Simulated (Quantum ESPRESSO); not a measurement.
Runs of Quantum ESPRESSO 7.5 on SnS2 (Berndtite-2T). It takes space group P-3m1 (No. 164, trigonal). Conventional cell: a = 3.639 Å, b = 3.639 Å, c = 5.868 Å, α = 90.00°, β = 90.00°, γ = 120.00°. Sn (site symmetry -3m) has 6 S at 2.56 Å as nearest neighbours. S (site symmetry 3m) has 3 Sn at 2.56 Å as nearest neighbours. 

| task | level | potentials or basis | cell | form of the LDA correlation | most ionic steps | forc conv thr | etot conv thr | ion dynamics | gap on the mesh (eV) | pressure (GPa) | largest force (eV/Å) |
| --- | --- | --- | --- | --- | --- | --- | --- | --- | --- | --- | --- |
| band structure | PBE | PseudoDojo 0.4.1 SR PBE standard | as given | - | - | - | - | - | (b) | (a) | 0.29 |
| relaxation of cell and atoms | LDA | PseudoDojo 0.4.1 SR LDA standard | relaxed to 0.3 kbar | PW92 | 40 | 0.0004 Ry/bohr | 1e-05 Ry | bfgs | 1.13 | 0.0 | - |
| relaxation of cell and atoms | PBEsol | PseudoDojo 0.4.1 SR PBEsol standard | relaxed to 0.3 kbar | - | 40 | 0.0004 Ry/bohr | 1e-05 Ry | bfgs | 1.41 | 0.0 | - |
| band structure | LDA | PseudoDojo 0.4.1 SR LDA standard | as given | PW92 | - | - | - | - | 1.26 | -0.6 | 0.02 |
| relaxation of cell and atoms | PBE+D3(BJ) | PseudoDojo 0.4.1 SR PBE standard | relaxed to 0.3 kbar | - | 40 | 0.0004 Ry/bohr | 1e-05 Ry | bfgs | (c) | 0.0 | - |

Alike in all rows: no spin polarisation; k mesh 8 × 8 × 5; cutoff (eV) 980; smearing fermi-dirac 0.05 eV.

Question: Estimate the missing entries.

Answer: (a) 4.6; (b) 1.44; (c) 1.31.

Caveats: spin-orbit coupling is left out, which moves the levels of the heavy elements; an odd mesh through Γ misses points on the zone boundary, where band edges often lie (some runs); this functional lacks dispersion, which binds the layers, so the pressure and a relaxed spacing across them are unreliable (some runs); some levels on the path didn't converge (some runs).

A k mesh can miss the band edges, and the runs leave out spin-orbit coupling on Sn.

Wall-clock times with 3 atoms in the input, where recorded: LDA band structure, 2.1 min; PBE band structure, 2.1 min; LDA cell relaxation, 7.5 min. They ran on one thread of Arm Neoverse V2. Launch command of the longest: `OMP_NUM_THREADS=1 pw.x -in pw.in > pw.out`. Each time covers all that its run computed. The hosts were shared, so the times are rough.
